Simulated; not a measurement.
Space group P3m1 (No. 156). a = 4.319 Å, b = 4.319 Å, c = 6.838 Å, α = 90.00°, β = 90.00°, γ = 120.00°
```csv
atom,site,symmetry,x,y,z
Bi,1a,3m.,0.0000,0.0000,0.0066
Te,1b,3m.,0.3333,0.6667,0.2590
Br,1c,3m.,0.6667,0.3333,0.7344
```

Equation of state of this BiTeBr structure (not necessarily the ground state), with shape and atoms relaxed at each volume where symmetry leaves them free. All numbers below come from DFT r2SCAN, scalar-relativistic, plane waves, PAW.

Settings: cutoff 500 eV, Γ-centred mesh 6×6×4 on the computed 3-atom cell, Gaussian smearing of 0.02 eV; no spin polarisation.

| V (Å³/atom) | E − E(largest V) (meV/atom) | P (GPa) | gap on mesh (eV) |
| --- | --- | --- | --- |
| 32.410 | 28.68 | 3.27 | 1.35 |
| 33.514 | 10.47 | 2.08 | 1.40 |
| 34.619 | -0.48 | 1.17 | 1.46 |
| 35.724 | -5.99 | 0.49 | 1.52 |
| 36.829 | -7.62 | 0.01 | 1.57 |
| 37.934 | -6.67 | -0.26 | 1.65 |
| 39.039 | -4.17 | -0.50 | 1.70 |
| 40.512 | 0.00 | -0.49 | 1.76 |

Q: Fit a third-order Birch–Murnaghan equation to E(V).

A: V0 = 36.92 Å³/atom, B0 = 12 GPa, B0' = 14.1. B0' is unusual or poorly fixed by this range.

Spin-orbit coupling is left out, which matters for the bands of heavy elements. The cell holds layers, and where no dispersion correction was added their binding is poorly described.

Wall-clock times with 3 atoms in the input, where recorded: r2SCAN fixed-volume relaxation (7 runs), 1.9 to 2.9 min each; r2SCAN cell relaxation, 2.7 min. They ran on one thread of Intel Xeon at 2.5 GHz (Skylake/Cascade Lake). This isn't a like-for-like benchmark. The hosts were shared with other jobs. The program was a development build.
